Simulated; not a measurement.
CoCN: the effect of Hubbard term

The system is CoCN.

```xyz
3
Lattice="1.4020 0.8094 3.6070 -1.4020 0.8094 3.6070 0.0000 -1.6189 3.6070" Properties=species:S:1:pos:R:3 pbc="T T T"
Co    0.0000    0.0000    0.0271
N     0.0000    0.0000    6.0797
C     0.0000    0.0000    4.8141
```

The cell comes from a database or a generator and needn't be the stable form of this composition.

Alike in all runs:

```yaml
Program: an electronic-structure code
Task: projected density of states
Functional: PBE
Potentials_or_basis: built-in PAW
Cutoff: "420 eV (not typed: the program's choice for these potentials)"
k_mesh: 11 × 11 × 11
Occupations: fermi-dirac, width 0.05 eV
Spin: collinear spin, ferromagnetic start
Starting_moments: "[2.0, 0.0, 0.0] μB"
Hubbard_projectors: ortho-atomic (the default)
Double_counting: fll (the default)
```

```csv
Hubbard term,gap on the mesh (eV),pressure (GPa),moment (μB),largest force (eV/Å)
Co d U = 5 eV,?,?,?,?
Co d U = 6 eV,0.16,29.3,2.00,6.02
Co d U = 8 eV,0.16,35.2,2.00,7.25
```

What does the run with Hubbard term Co d U = 5 eV give?

gap on the mesh none; pressure 24.4 GPa; moment 1.93 μB; largest force 4.99 eV/Å.

Caveats: the magnetic or orbital state may not be the lowest; a cell with one magnetic atom can't hold antiferromagnetic order, which such compounds often take; forces of over 1 eV/Å show positions far from the minimum, so gaps and moduli don't describe the material at rest; the density of states is complete only up to the lowest level of the last band computed; the pressure on the cell as given is tens of GPa (some runs); odd divisions of the mesh miss points on the zone boundary, where band edges often lie, so the gap on the mesh can be too wide (some runs).

A k mesh can miss the band edges.

A gap of «none» marks a metal or a gap under the smearing width.

Timing: 3 timed runs behind this (inputs of 3 atoms) took 99 s to 2 min of wall time each, on 2 threads of Arm Neoverse V1. Launch command: `dft run input.yaml --threads 2 --pin off --max-ram 5632MiB --backend cpu --events-out ev --progress --plain --runs-dir out`. The hosts were shared, so the times are rough. The program was a development build.
